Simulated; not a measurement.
The system is LaCo5.

```
CELL_PARAMETERS angstrom
5.10900 0.00000 0.00000
-2.55450 4.42452 0.00000
0.00000 0.00000 3.97000
ATOMIC_POSITIONS crystal
La 0.00000 0.00000 0.00000
Co 0.00000 0.50000 0.50000
Co 0.50000 0.50000 0.50000
Co 0.50000 0.00000 0.50000
Co 0.66667 0.33333 0.00000
Co 0.33333 0.66667 0.00000
```

- Program: an electronic-structure code
- Task: relaxation of cell and atoms
- Functional: PBEsol
- Potentials or basis: built-in PAW
- Cutoff: 420 eV (not typed: the program's choice for these potentials)
- k mesh: 6 × 6 × 7
- Occupations: fermi-dirac, width 0.05 eV
- Spin: collinear spin, ferromagnetic start
- Starting moments: [0.0, 2.0, 2.0, 2.0, 2.0, 2.0] μB

At the start: volume 14.96 Å³/atom.

Question: How do energy, volume and symmetry change on relaxing?

Answer: It ends after 6 steps and the volume is 13.81 Å³/atom (-7.7 %); space group P6/mmm (No. 191, to 0.05 Å); moment 6.81 μB per cell.

The path:
```tsv
step	energy change (eV)	largest force (eV/Å)	volume (Å³)
1	0.0000	0.0000	89.74
2	-0.2259	0.0000	83.85
3	-0.2318	0.0000	82.78
4	-0.2318	0.0000	82.86
5	-0.2317	0.0000	82.87
6	-0.2280	0.0000	82.87
```

Final structure:
```
CELL_PARAMETERS angstrom
4.93870 0.00000 0.00000
-2.46935 4.27704 0.00000
0.00000 0.00000 3.92344
ATOMIC_POSITIONS crystal
La 0.00000 0.00000 0.00000
Co 0.00000 0.50000 0.50000
Co 0.50000 0.50000 0.50000
Co 0.50000 0.00000 0.50000
Co 0.66667 0.33333 0.00000
Co 0.33333 0.66667 0.00000
```

Caveat: the plane-wave basis is chosen anew once the cell has moved, so the energies of steps on either side of that aren't comparable; the PAW data sets come from PBE, with cores solved anew for the run's functional, which leaves a small shift of forces and pressure.

Cost: a run of the PBEsol cell relaxation behind this (6 atoms in its input) took 2.5 min (wall time) on one thread of Intel Xeon at 2.3 GHz, with a peak memory of 0.61 GiB. Command: `dft run input.yaml --threads 1 --pin off --max-ram 3584MiB --backend cpu --events-out ev --progress --plain --runs-dir out`. The host was shared with other jobs. The program was a development build.
